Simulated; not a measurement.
# MnAu: the easy axis

The task here is to estimate one member of a computed series from the others.

Computed with an electronic-structure code (DFT PBE, with the methods named in each step, unless a step's input says otherwise).

3 further runs of the same task are left out: 3 set aside as unsound or not needed.

## The structure to begin with

Symmetry: P4/mmm, No. 123, tetragonal system. Conventional cell: a = 3.240 Å, b = 3.240 Å, c = 3.144 Å, α = 90.00°, β = 90.00°, γ = 90.00°. Around Mn (site symmetry 4/mmm) lie 8 Au at 2.78 Å and 6 Mn at 3.14 to 3.24 Å. Au (site symmetry 4/mmm) is surrounded by 8 Mn at 2.78 Å and 6 Au at 3.14 to 3.24 Å.

Structure file:

```
CELL_PARAMETERS angstrom
3.24032 0.00000 0.00000
0.00000 3.24032 0.00000
0.00000 0.00000 3.14360
ATOMIC_POSITIONS crystal
Mn 0.50000 0.50000 0.50000
Au 0.00000 0.00000 0.00000
```

Atoms are numbered in the order of the input: Mn1, Au2.

Set-up of the first run:

Input file input.yaml:

```yaml
crystal:
  lattice:
    - [3.2403249769, 0.0, 0.0]
    - [0.0, 3.2403249769, 0.0]
    - [0.0, 0.0, 3.1436029086]
  atoms:
    - { symbol: Mn, position: [0.5, 0.5, 0.5], spin: 4.0 }
    - { symbol: Au, position: [0.0, 0.0, 0.0] }
magnetization:
  spin_polarized: true
kpoints:
  mp_grid: { grid: [7, 7, 7] }
scf:
  occupations: { method: fermi_dirac, width: 0.1 }
  lower_state_search: "off"
hamiltonian:
  xc: pbe
  pseudopotentials: { kind: paw }
output:
  forces: true
  stress: true
  eigenvalues: true
  write_density: true
  write_potential: true
  elf: true
  volumetric_format: npy
```

Started as:

```sh
$ dft run input.yaml --threads 4 --pin off --max-ram 8192MiB --backend cpu --events-out ev --progress --plain --runs-dir out
```

Steps of the session up to this table: Collinear moments without spin-orbit coupling, PAW; Collinear moments without spin-orbit coupling, LAPW; Spin-orbit coupling, moments along 001, LAPW; Spin-orbit coupling, moments along 100, LAPW; Spin-orbit coupling, moments along 001, PAW; Spin-orbit coupling, moments along 100, PAW.

One of the session's tables, all rows but one given; the rest of the session is left out.

| method | direction | largest spin moment (μB) |
| --- | --- | --- |
| LAPW, self-consistent | 001 | ? |
| LAPW, self-consistent | 100 | 4.03 |
| PAW, self-consistent | 001 | 3.96 |
| PAW, self-consistent | 100 | 3.96 |

Estimate the missing values for LAPW, self-consistent, 001.

As computed: largest spin moment (μB): 4.02. In the column «largest spin moment (μB)» it lies between PAW, self-consistent, 100 (3.96) and LAPW, self-consistent, 100 (4.03).

Caveats from the session: Shape anisotropy and temperature are left out.

Cost: 6 timed runs behind this (inputs of 2 atoms) took 0.91 to 61 s of wall time each (median 7.8 s), on 4 threads of Intel Xeon 6975P-C (Granite Rapids). The hosts were shared with other jobs. The program was a development build.
